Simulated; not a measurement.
Wanted: the native input for a run.

| Property | Result |
| --- | --- |
| Task | band structure |
| Functional | PBEsol |
| Potentials or basis | all-electron LAPW, non-relativistic |
| Cutoff | 327 eV (chosen from the basis error) |
| Basis error allowed | 0.001 eV/atom |
| k mesh | 10 × 10 × 10 |
| Occupations | fermi-dirac, width 0.05 eV |
| Spin | no spin polarisation |

Crystal: TaC.

```
CELL_PARAMETERS angstrom
0.00000 2.22300 2.22300
2.22300 0.00000 2.22300
2.22300 2.22300 0.00000
ATOMIC_POSITIONS crystal
Ta 0.00000 0.00000 0.00000
C 0.50000 0.50000 0.50000
```

One way to write it, as run:

input.yaml

```yaml
crystal:
  lattice:
    - [0.0, 2.223, 2.223]
    - [2.223, 0.0, 2.223]
    - [2.223, 2.223, 0.0]
  atoms:
    - { symbol: Ta, position: [0.0, 0.0, 0.0] }
    - { symbol: C, position: [0.5, 0.5, 0.5] }
kpoints:
  mp_grid: { grid: [10, 10, 10] }
  band_path:
    path:
      - [0.0, 0.0, 0.0]
      - [0.5, 0.0, 0.5]
      - [0.5, 0.25, 0.75]
      - [0.375, 0.375, 0.75]
      - [0.0, 0.0, 0.0]
      - [0.5, 0.5, 0.5]
      - [0.625, 0.25, 0.625]
      - [0.5, 0.25, 0.75]
    npoints: 10
scf:
  occupations: { method: fermi_dirac, width: 0.05 }
hamiltonian:
  xc: pbesol
  pseudopotentials:
    kind: all_electron
    lapw: { basis_error: 0.001 }
    relativity: none
output:
  forces: true
  stress: true
  eigenvalues: true
```

Potentials or basis: all-electron LAPW, non-relativistic.

Launch:

```console
$ dft run input.yaml --threads 1 --pin off --max-ram 3072MiB --backend cpu --events-out ev --progress --plain --runs-dir out
```

Results of the run:

- Pressure: 14.4 GPa
- Band gap along the path: none (metal or under the smearing width)

Caveat: relativity is left out, which matters for the heavier elements; spin-orbit coupling is left out, which moves the levels of the heavy elements.

It took 8.2 s on 1 thread of Intel(R) Xeon(R) 6975P-C (Granite Rapids), on a shared host, peak memory 0.35 GiB.
